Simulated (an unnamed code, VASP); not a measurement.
# One calculation of InGaN2, two programs

```
In Ga N
1.0
     3.35724    0.00000    0.00000
    -1.67862    2.90745    0.00000
     0.00000    0.00000    5.64949
In Ga N
1 1 2
Direct
  0.00000 0.00000 0.02076
  0.66667 0.33333 0.50121
  0.66667 0.33333 0.09998
  0.00000 0.00000 0.61965
```

Alike in both runs: task single point; functional PBE; k mesh 12 × 12 × 6; occupations gaussian, width 0.05 eV; no spin polarisation.

|  | VASP | unnamed code |
| --- | --- | --- |
| version | VASP 6.6.1 | unnamed code |
| potentials or method | VASP PAW PBE potentials, release 64 (In_d, Ga_d, N) | scalar-relativistic, plane waves, PAW |
| plane-wave cutoff (eV) | 520 | 420 |
| valence electrons in the cell | 36 | 36 |

|  | VASP | unnamed code | unnamed code less VASP |
| --- | --- | --- | --- |
| gap on the k mesh at the Fermi level (eV) | 0.39 | 0.40 | +0.005 |
| least direct gap on the mesh (eV) | 0.39 | 0.40 | +0.005 |
| pressure (GPa) | 8.2 | 8.1 | -0.14 |
| largest component of the traceless stress (GPa) | 14.89 | 14.87 | -0.024 |
| rms of the force components (eV/Å) | 1.177 | 1.181 | +0.0040 |

Atom by atom the forces differ by 0.004 eV/Å (rms over components).

Caveats: spin-orbit coupling is left out, which moves the levels of the heavy elements; forces of over 1 eV/Å show positions far from the minimum, so gaps and moduli don't describe the material at rest.

How long it took:

- unnamed code: 29 s of wall time on 1 thread (processor not recorded), started by `dft run input.yaml --threads 1 --pin off --max-ram 1331MiB --backend cpu --events-out ev --progress --plain --runs-dir out`.

Each run was timed once on a shared host, so it is rough. A run may also have computed things that aren't shown. The unnamed code was a development build.
